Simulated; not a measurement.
**LiPt (P-6m2): LDA against PBEsol**

```yaml
crystal:
  lattice:
    - [2.69819, 0.00000, 0.00000]
    - [-1.34909, 2.33670, 0.00000]
    - [0.00000, 0.00000, 4.14239]
  atoms:
    - { symbol: Li, position: [0.00000, 0.00000, 0.50000] }
    - { symbol: Pt, position: [0.66667, 0.33333, 0.00000] }
```

This cell (13.06 Å³ an atom) was relaxed by PAW under LDA, and each functional gets its own cell relaxed so. Quantity: elastic moduli (Hill averages, relaxed ions; θ_D from sound speeds over directions).

Runs: (1) LDA, PAW on the program's default frozen-core files (fitted under PBE), scalar-relativistic; k mesh 20×20×12, strains of ±0.005, Fermi-Dirac smearing of 0.080 eV, cutoff 420 eV. (2) PBEsol, PAW on the program's default frozen-core files (fitted under PBE), scalar-relativistic; k mesh 20×20×12, strains of ±0.008, Fermi-Dirac smearing of 0.050 eV, cutoff 420 eV.

Under LDA: B = 138 GPa, G = 59.8 GPa, C11 = 334 GPa, C33 = 177 GPa, C44 = 29.0 GPa, ν = 0.311, θ_D = 291 K.

Problem. Which way does PBEsol move the volume, and by how much?

Solution. a = 2.717, c = 4.212 Å, 13.47 Å³ an atom: 3.1 % larger.

Problem. What does PBEsol give for these quantities?

Solution. 

```tsv
quantity	LDA	PBEsol	change
B	138 GPa	128 GPa	-8 %
G	59.8 GPa	56.6 GPa	-5 %
C11	334 GPa	308 GPa	-8 %
C33	177 GPa	167 GPa	-5 %
C44	29.0 GPa	27.6 GPa	-5 %
ν	0.311	0.307	-1 %
θ_D	291 K	285 K	-2 %
```

Limits of these numbers: frozen-core PAW files fitted under PBE, their cores solved anew for the functional of the run; responses of metals move with mesh and smearing; no spin-orbit coupling on heavy atoms; the softest shear constant rests on one k mesh, and a soft shear can herald a distortion on cooling; elastic stability says nothing of phonons or of other phases.

Wall-clock times with 2 atoms in the input: PBEsol elastic-constant run, 9.1 min on one thread of Intel Xeon Gold 6455B (Sapphire Rapids); LDA elastic-constant run, 14 min on one thread of Intel Xeon Platinum 8375C (Ice Lake). Launch command: `dft run input.yaml --threads 1 --pin off --max-ram 2560MiB --backend cpu --events-out ev --progress --plain --runs-dir out`. This isn't a like-for-like benchmark. The hosts were shared with other jobs. The program was a development build.
